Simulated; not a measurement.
These are results of an electronic-structure code, DFT PBE, scalar-relativistic, plane waves, PAW, not measurements. All cells share a 420 eV cutoff and Γ-centred k meshes spaced at most about 0.3 Å⁻¹ (about 0.25 or finer for metals, 2π included). Collinear spin in cells that started with moments and kept them past the coarse steps, no spin elsewhere.

Temperature and zero-point effects are left out.

Two forms of MnGe were relaxed alike.

A. (site moments Mn 3.0; Ge -0.1 μB)

```
Mn Ge
1.0
     0.00000    2.53038    2.53038
     2.53038    0.00000    2.53038
     2.53038    2.53038    0.00000
Mn Ge
1 1
Cartesian
  2.5304 2.5304 2.5304
  0.0000 0.0000 0.0000
```

B. (site moments Mn 2.1 μB)

```
Mn Ge
1.0
     2.92212    0.00000    0.00000
    -1.46106    2.53063    0.00000
     0.00000    0.00000    3.72597
Mn Ge
1 1
Direct
  0.00000 0.00000 0.00000
  0.66667 0.33333 0.50000
```

Task: Which would you expect to be lower, and how large is the difference?

Result: B is lower, by 146 meV/atom. A has the rock salt type, space group Fm-3m (No. 225), 16.2 Å³/atom and no gap on its mesh; B has the tungsten carbide type, space group P-6m2 (No. 187), 13.8 Å³/atom and no gap. Counting Ge atoms around Mn (those within 1.25 times the shortest such distance or 1.15 times the sum of covalent radii), A and B both have Mn 6. The denser one is the lower, and pressure would at first widen the difference. Even the lower one lies +0.04 eV/atom against the reference forms of the elements (uncorrected), so neither is stable at this level. Both come from invented guesses. A third cell relaxed alike, in P2_13 (a Materials Project cell), lies 137 meV/atom below the lower of the two.

The magnetic state reached may not be the lowest. Cells relaxed within their symmetry can be saddle points. Some candidate types were left out of the draw beforehand, so a known form may be missing.

Run times: 3 of the runs behind this (PBE cell relaxation; inputs of 2 to 8 atoms) needed 35 s to 8.7 min of wall time each, on one thread of Intel Xeon at 2.7 GHz. Launch command: `dft run input.yaml --threads 1 --pin off --max-ram 2560MiB --backend cpu --events-out ev --progress --plain --runs-dir out`. The hosts were shared, and the program was a development build.
